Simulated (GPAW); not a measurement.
Crystal: HfN.

```
Hf N
1.0
     3.13391    0.00000    0.00000
    -1.56695    2.71404    0.00000
     0.00000    0.00000    5.41677
Hf N
2 2
Cartesian
  0.0000 1.8094 1.3542
  1.5670 0.9047 4.0626
  0.0000 0.0000 2.7084
  0.0000 0.0000 0.0000
```

The cell comes from a database or a generator and needn't be the stable form of this composition.

| Quantity | Value |
| --- | --- |
| Program | GPAW 26.7.0 |
| Task | relaxation of cell and atoms |
| Functional | PBEsol |
| Dispersion | D3(BJ)+ATM |
| Potentials or basis | PAW data sets generated in the run's folder for this functional |
| Cutoff | 800 eV |
| Basis | pw |
| k mesh | 7 × 7 × 4 |
| Occupations | fermi-dirac, width 0.05 eV |
| Spin | no spin polarisation |

At the start: pressure -6.4 GPa; volume 11.52 Å³/atom.

How do energy, volume and symmetry change on relaxing?

Over 3 steps the energy falls by 4.3 meV/atom and the volume is 11.25 Å³/atom (-2.3 %); space group P6_3/mmc (No. 194, to 0.05 Å).

Step by step:
| step | energy change (eV) | largest force (eV/Å) | pressure (GPa) | volume (Å³) |
| --- | --- | --- | --- | --- |
| 1 | 0.0000 | 0.0000 | -6.42 | 46.07 |
| 2 | -0.0075 | 0.0000 | -5.07 | 45.85 |
| 3 | -0.0173 | 0.0000 | 0.15 | 45.02 |

Final structure:
```
Hf N
1.0
     3.11131    0.00000    0.00000
    -1.55565    2.69447    0.00000
     0.00000    0.00000    5.37014
Hf N
2 2
Direct
  0.33333 0.66667 0.25000
  0.66667 0.33333 0.75000
  0.00000 0.00000 0.50000
  0.00000 0.00000 0.00000
```

Caveat: the real-space grid changes only in steps as the cell moves; pairwise dispersion overbinds metals, which lowers pressure and volume.

Timing: the GPAW run behind this (4 atoms in its input) took 1.8 min (wall time) on one thread of Arm Neoverse V2. The host was shared with other jobs, which can slow a run.
